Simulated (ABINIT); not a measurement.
# CuPd (P1) in ABINIT: reference runs

Reference runs on CuPd: the cell as given.

All numbers are computed with ABINIT 10.8.3 (patched build); they aren't measurements. Logs are shortened: lines on timing, memory, paths and dates and some standing lists are left out, and cuts for length are marked. The log counts tension as positive stress, the text compression.

## (1) The structure

The typed cell holds 2 atoms: a = 2.678 Å, b = 2.824 Å, c = 3.480 Å, α = 93.07°, β = 83.59°, γ = 85.34°.

## (2) Single point, PBE

run.abi reads:

```
pp_dirpath "./"
pseudos "Cu.GGA_PBE-JTH.xml, Pd.GGA_PBE-JTH.xml"

structure "poscar:POSCAR"
natom 2
chkprim 0
chksymtnons 0
tolsym 1.0e-6

ecut 26.0
pawecutdg 48.0
pawxcdev 0

kptopt 1
ngkpt 10 9 8
nshiftk 1
shiftk 0.0 0.0 0.0

ixc 11

nband 23
occopt 3
tsmear 0.00183747

nstep 100
tolvrs 1.0e-9

iomode 3
prtwf 0
prtden 0
prteig 0
prtebands 0
enunit 1
```

POSCAR reads:

```
CuPd
1.0
    2.6696380400      0.1145487000      0.1709563600
    0.1145487000      2.8200721900     -0.0867591400
    0.1709563600     -0.0867591400      3.4742897700
Cu Pd
1 1
Direct
    0.9977835000      0.0012433800      0.0014679500  Cu
    0.5022165000      0.4987566200      0.4985320500  Pd
```

Potentials or basis: JTH PAW PBE v2.0.

On the command line:

```bash
$ abinit run.abi > log 2>&1
```

run.abo:

```text
.Version 10.8.3 of ABINIT
 Symmetries : space group P1 (#  1); Bravais aP (primitive triclinic)
================================================================================
 Values of the parameters that define the memory need of the present run
     intxc =       0    ionmov =       0      iscf =      17    lmnmax =      18
     lnmax =       6     mgfft =      32  mpssoang =       3    mqgrid =    3001
     natom =       2  nloc_mem =       2    nspden =       1   nspinor =       1
    nsppol =       1      nsym =       1    n1xccc =       1    ntypat =       2
    occopt =       3   xclevel =       2
       mpw =        1128          nfft =       20736          nkpt =         362
 PAW method is used; the additional fine FFT grid is defined by:
   mgfftf=        45    nfftf =     51840
================================================================================
================================================================================

--------------------------------------------------------------------------------
------------- Echo of variables that govern the present computation ------------
--------------------------------------------------------------------------------
 -outvars: echo values of preprocessed input variables --------
            acell      1.0000000000E+00  1.0000000000E+00  1.0000000000E+00 Bohr
              amu      6.35460000E+01  1.06420000E+02
          chkprim           0
      chksymtnons           0
             ecut      2.60000000E+01 Hartree
           enunit           1
                       outvar_i_n : Printing only first  50 k-points.
              ixc          11
                       outvar_i_n : Printing only first  50 k-points.
         kptrlatt       10    0    0      0    9    0      0    0    8
          kptrlen      4.80247010E+01
            natom           2
            nband          23
            ngfft          24      27      32
          ngfftdg          32      36      45
             nkpt         362
            nstep         100
             nsym           1
           ntypat           2
                       prtocc : prtvol=0, do not print more k-points.
           occopt           3
        pawecutdg      4.80000000E+01 Hartree
         pawxcdev           0
           prtden           0
        prtebands           0
           prteig           0
            prtwf           0
            rprim      5.0448847509E+00  2.1646567108E-01  3.2306069988E-01
                       2.1646567108E-01  5.3291640944E+00 -1.6395101352E-01
                       3.2306069988E-01 -1.6395101352E-01  6.5654561473E+00
          spgroup           1
           tolsym      1.00000000E-06
           tolvrs      1.00000000E-09
           tsmear      1.83747000E-03 Hartree
            typat      1  2
           useylm           1
                       outvars : Printing only first  50 k-points.
           xangst      2.6641141702E+00  1.1767386609E-01  1.7556964432E-01
                       1.4830954198E+00  1.4208057089E+00  1.7746302107E+00
            xcart      5.0344461499E+00  2.2237137908E-01  3.3177854378E-01
                       2.8026441619E+00  2.6849336680E+00  3.3535650730E+00
[... 148 lines left out ...]
    2       0.010016990358     -0.009634101100     -0.020890787113

 cartesian coordinates (angstrom) at end:
    1      2.66411417023561     0.11767386608649     0.17556964431644
    2      1.48309541976439     1.42080570891351     1.77463021068356

 cartesian forces (hartree/bohr) at end:
    1      0.00231916899614    -0.00202156491460    -0.00332364317291
    2     -0.00231916899614     0.00202156491460     0.00332364317291
 frms,max,avg= 2.6148214E-03 3.3236432E-03   3.346E-05 -1.802E-05  2.078E-05 h/b

 cartesian forces (eV/Angstrom) at end:
    1      0.11925646468942    -0.10395304751681    -0.17090860362069
    2     -0.11925646468942     0.10395304751681     0.17090860362069
 frms,max,avg= 1.3445952E-01 1.7090860E-01   1.721E-03 -9.268E-04  1.069E-03 e/A
 length scales=  1.000000000000  1.000000000000  1.000000000000 bohr
              =  0.529177210544  0.529177210544  0.529177210544 angstroms
 Fermi (or HOMO) energy (eV) =   9.77972   Average Vxc (eV)= -12.39351
 Eigenvalues (   eV  ) for nkpt= 362  k points:
 kpt#   1, nband= 23, wtk=  0.00139, kpt=  0.0000  0.0000  0.0000 (reduced coord)
-102.19450  -74.27608  -59.64282  -59.53748  -59.51598  -40.05902  -39.90001  -39.86700
   1.65802    4.76158    4.96129    6.36983    7.07163    7.90477    8.05754    8.74535
   9.23999    9.41217    9.93940   14.25955   20.59465   21.61318   22.87709
 prteigrs : prtvol=0 or 1, do not print more k-points.

--- !EnergyTerms
iteration_state     : {dtset: 1, }
comment             : Components of total free energy in Hartree
kinetic             :  2.41844535397620E+01
hartree             :  5.70806851950776E+01
xc                  : -7.02777910309165E+00
Ewald energy        : -2.21962612763089E+02
psp_core            :  1.74464042465909E+01
local_psp           : -1.54532047617050E+02
PAW spherical_terms : -4.19699385848018E+01
internal            : -3.26780835086602E+02
'-kT*entropy'       : -4.26404355494713E-04
total_energy        : -3.26781261490957E+02
total_energy_eV     : -8.89217112437936E+03
...

--- !EnergyTermsDC
iteration_state     : {dtset: 1, }
comment             : '"Double-counting" decomposition of free energy'
band_energy         : -2.93572735363006E+01
Ewald energy        : -2.21962612763089E+02
psp_core            :  1.74464042465909E+01
xc_dc               : -5.56290672423851E+01
PAW spherical_terms : -3.72782913500471E+01
internal            : -3.26780840645231E+02
'-kT*entropy'       : -4.26404355494713E-04
total_energy_dc     : -3.26781267049587E+02
total_energy_dc_eV  : -8.89217127563737E+03
...

--- !EnergyTermsWithPAWCore
iteration_state     : {dtset: 1, }
comment             : 'Components of total free energy, including PAW core contributions'
Total energy        : -6.70101201413000E+03
Total energy DC     : -6.70101201968863E+03
Total energy (eV)   : -1.82343826155450E+05
Total energy DC (eV): -1.82343826306708E+05
...

 Cartesian components of stress tensor (hartree/bohr^3)
  sigma(1 1)= -5.36953987E-04  sigma(3 2)= -3.77978734E-04
  sigma(2 2)= -3.43399490E-04  sigma(3 1)=  4.79479163E-04
  sigma(3 3)= -4.96003965E-04  sigma(2 1)=  2.68728651E-04

-Cartesian components of stress tensor (GPa)         [Pressure=  1.3498E+01 GPa]
- sigma(1 1)= -1.57977317E+01  sigma(3 2)= -1.11205183E+01
- sigma(2 2)= -1.01031618E+01  sigma(3 1)=  1.41067640E+01
- sigma(3 3)= -1.45929405E+01  sigma(2 1)=  7.90626988E+00

== END DATASET(S) ==============================================================
================================================================================

 -outvars: echo values of variables after computation  --------
            acell      1.0000000000E+00  1.0000000000E+00  1.0000000000E+00 Bohr
           etotal     -3.2678126705E+02
            fcart      2.3191689961E-03 -2.0215649146E-03 -3.3236431729E-03
                      -2.3191689961E-03  2.0215649146E-03  3.3236431729E-03
            rprim      5.0448847509E+00  2.1646567108E-01  3.2306069988E-01
                       2.1646567108E-01  5.3291640944E+00 -1.6395101352E-01
                       3.2306069988E-01 -1.6395101352E-01  6.5654561473E+00
           strten     -5.3695398737E-04 -3.4339949048E-04 -4.9600396462E-04
                      -3.7797873355E-04  4.7947916306E-04  2.6872865119E-04
           xangst      2.6641141702E+00  1.1767386609E-01  1.7556964432E-01
                       1.4830954198E+00  1.4208057089E+00  1.7746302107E+00
             xred      9.9778350000E-01  1.2433800000E-03  1.4679500000E-03
                       5.0221650000E-01  4.9875662000E-01  4.9853205000E-01
 Calculation completed.
```

Run time: 10 min. Hardware: 1 thread of Arm Neoverse V1, shared host; peak memory 0.36 GiB.

What came out:

| Property | Result |
| --- | --- |
| Free energy | -8892.1713 eV |
| Pressure | 13.5 GPa |
| Largest force | 0.233 eV/Å |
| Band gap on the k mesh | none (metal or under the smearing width) |

Forces on the atoms (eV/Å):
```
Cu   0.119 -0.104 -0.171
Pd  -0.119  0.104  0.171
```

Caveat: the atomic spheres overlap.
